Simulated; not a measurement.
Does relaxation matter for the field gradients of KHO?

Start: a structure deposited in the COD, taken as it stands.

Space group P2_1/c (No. 14); a = 5.9030, b = 3.9420, c = 7.9219 Å, β = 113.95°.

```
site  Wyckoff  site symmetry       x       y       z
   K       4e              1  0.2950  0.7430  0.0590
   H       4e              1  0.9310  0.8610  0.2370
   O       4e              1  0.7660  0.7360  0.2110
```

One atom of each set is listed.

Level of theory: DFT, PBE, plane waves and PAW, scalar-relativistic, 420 eV cutoff, Γ-centred 4×6×3 k-points, Fermi–Dirac smearing 0.02 eV.

The largest force at the start is 2.4 eV/Å. Relaxing the ions at fixed cell moves them by 0.125 Å at most (atom 11, O) and 0.096 Å rms.

| site | moved (Å) | first shell before | first shell after | V_zz before (10²¹ V/m²) | η before |
| --- | --- | --- | --- | --- | --- |
| K | 0.087 | 6 O at 2.54–3.22 Å; also 4 K at 3.50–3.60 Å | 6 O at 2.72–3.11 Å | -1.09 | 0.73 |
| H | 0.068 | 1 O at 1.03 Å | 1 O at 0.98 Å | 2.63 | 0.03 |
| O | 0.125 | 1 H at 1.03 Å | 1 H at 0.98 Å | 14.19 | 0.07 |

(1) What are V_zz and η after the relaxation?

Results:

(1) 

```tsv
site	V_zz after	η after	change of V_zz
K	-1.56	0.52	-0.47
H	3.82	0.02	+1.19
O	12.11	0.08	-2.08
```

The largest change of V_zz is on O, from 14.19 to 12.11. In per cent, |V_zz| changes by +42 on K, +45 on H, -15 on O (all sites that start above 0.5). Where |V_zz| stays above 0.1, η moves most on K, from 0.73 to 0.52. The bond to hydrogen gets shorter (H–O from 1.03 to 0.98 Å), and the gradient at hydrogen rises steeply with it.

Run times: of two timed runs behind this (inputs of 12 atoms), the shorter took 7.6 s of wall time and the longer 30 s, on one thread of Intel Xeon 6975P-C (Granite Rapids). Launch command: `dft run input.yaml --threads 1 --pin off --max-ram 2560MiB --backend cpu --events-out ev --progress --plain --runs-dir out`. The hosts were shared, so the times are rough. The program was a development build.
